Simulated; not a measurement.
# SiO₂ (P6_222), random displacements

These are results of DFT PBE, scalar-relativistic, plane waves, PAW, not measurements. Cutoff 420 eV, Γ-centred 6×6×4 k-points, Gaussian smearing of 0.05 eV. No spin polarisation. Energies are free energies at this smearing, counted from the undisturbed cell; pressure is positive in compression.

Reference structure (relaxed at this level; this form isn't the usual structure):

```xyz
9
Lattice="5.1049 0.0000 0.0000 -2.5524 4.4210 0.0000 0.0000 0.0000 5.5847" Properties=species:S:1:pos:R:3 pbc="T T T"
Si    2.5524    0.0000    0.0000
Si    1.2762    2.2105    1.8616
Si   -1.2762    2.2105    3.7231
O     1.5924    0.9194    0.9308
O     0.0000    1.8388    2.7923
O     3.5124    0.9194    4.6539
O     0.9600    3.5016    0.9308
O     2.5524    2.5822    2.7923
O    -0.9600    3.5016    4.6539
```

The atoms are displaced (Å, in the unstrained cell):

```tsv
atom	ux	uy	uz
Si1	-0.239	0.158	-0.232
Si2	0.014	0.044	-0.021
Si3	-0.050	-0.046	0.030
O4	-0.065	-0.062	0.140
O5	0.047	0.069	-0.228
O6	0.077	0.094	0.283
O7	0.093	-0.205	0.059
O8	-0.030	-0.159	-0.095
O9	0.154	0.106	0.064
```

Strain (Voigt, engineering shear): (-0.0014, -0.0111, 0.0023, -0.0202, 0.0135, -0.0186).

(1) What are the energy change, the stress and the forces?

Results:

(1) ΔE = 1086.3 meV/atom; stress (xx, yy, zz, yz, xz, xy; compression positive) (22.36, 46.19, 18.65, 6.46, 10.24, 22.04) GPa; gap on the mesh 3.27 eV.
| atom | Fx (eV/Å) | Fy | Fz |
| --- | --- | --- | --- |
| Si1 | 13.04 | 20.00 | 21.54 |
| Si2 | 3.22 | -7.32 | 1.70 |
| Si3 | 2.25 | 0.78 | -3.43 |
| O4 | 1.67 | -3.78 | -3.97 |
| O5 | -10.70 | -1.84 | 9.20 |
| O6 | 1.34 | 2.53 | -2.94 |
| O7 | -3.21 | 13.21 | -11.07 |
| O8 | 7.02 | 0.48 | 6.66 |
| O9 | -14.65 | -24.07 | -17.68 |

Cost: 1 run of about 0.5 core-minutes, on Arm Neoverse V1 (shared hosts).